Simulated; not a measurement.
**GdTl (Pm-3m): the volume from the results**

The reference geometry is a structure from the Materials Project; nothing is relaxed.

Functional, mesh and filling: PBE, 8×8×8 k mesh, Fermi–Dirac smearing of 0.08 eV. PAW means the program on its default frozen-core files. Site moments are integrated in spheres about the atoms.

The input and its command:

```yaml
crystal:
  lattice:
    - [3.81356485, 0.0, 0.0]
    - [0.0, 3.81356485, 0.0]
    - [0.0, 0.0, 3.81356485]
  atoms:
    - { symbol: Gd, position: [0.0, 0.0, 0.0], spin: 7.0 }
    - { symbol: Tl, position: [0.5, 0.5, 0.5] }
magnetization:
  spin_polarized: true
kpoints:
  mp_grid: { grid: [8, 8, 8] }
scf:
  occupations: { method: fermi_dirac, width: 0.08 }
hamiltonian:
  xc: pbe
  pseudopotentials: { kind: paw }
output:
  forces: true
  stress: true
  eigenvalues: true
  populations: true
  write_density: true
  write_potential: true
  elf: true
  volumetric_format: npy
```

Command: `dft run input.yaml --threads 1 --pin off --max-ram 3072MiB --backend cpu --events-out ev --progress --plain --runs-dir out`

The cell is scaled evenly, and every run starts from the same moments. Some of the runs:

```
V/V₀  cell moment (μB)  largest site moment (μB)  F − F(V₀) (meV/atom)  pressure (GPa)
 0.7              7.24                      7.02                   941            47.3
0.82              7.28                      7.07                   281            19.5
 1.2              7.18                      7.02                    84            -5.1
```

Task: Another run of the series gave cell moment (μB) = 7.27, largest site moment (μB) = 7.05, F − F(V₀) (meV/atom) = 540, pressure (GPa) = 31.0. At which V/V₀ was it made?
A. 0.94
B. 1.06
C. 0.88
D. 0.76
E. 1.12

Result: D. V/V₀ = 0.76.

Task: Another run of the series gave cell moment (μB) = 7.20, largest site moment (μB) = 7.04, F − F(V₀) (meV/atom) = 24, pressure (GPa) = -3.3. At which V/V₀ was it made?
A. 0.94
B. 1.06
C. 1.12
D. 0.76
E. 0.88

Result: C. V/V₀ = 1.12.

The whole series:

| V/V₀ | cell moment (μB) | largest site moment (μB) | F − F(V₀) (meV/atom) | pressure (GPa) |
| --- | --- | --- | --- | --- |
| 0.7 | 7.24 | 7.02 | 941 | 47.3 |
| 0.76 | 7.27 | 7.05 | 540 | 31.0 |
| 0.82 | 7.28 | 7.07 | 281 | 19.5 |
| 0.88 | 7.27 | 7.07 | 123 | 11.4 |
| 0.94 | 7.26 | 7.07 | 36 | 5.7 |
| 1 | 7.24 | 7.07 | 0 | 1.6 |
| 1.06 | 7.22 | 7.06 | -1 | -1.3 |
| 1.12 | 7.20 | 7.04 | 24 | -3.3 |
| 1.2 | 7.18 | 7.02 | 84 | -5.1 |

Without U a semilocal functional puts the f levels too near the Fermi level, which can change moments and the order of magnetic states; site and cell moments are spin moments. Under strong compression frozen cores are worth checking against an all-electron run. Spin–orbit coupling is left out although heavy atoms are present. With open f shells a run can end in a state that isn't the lowest. These are results for the start and cell typed. The real compound can order otherwise, in a larger cell, or not at all, since semilocal functionals at zero temperature often overstate magnetism.

Timing: 9 timed runs behind this (inputs of 2 atoms) took 5.3 to 8.5 s of wall time each (median 7.4 s), on one thread of Arm Neoverse V2. The hosts were shared, and the program was a development build.
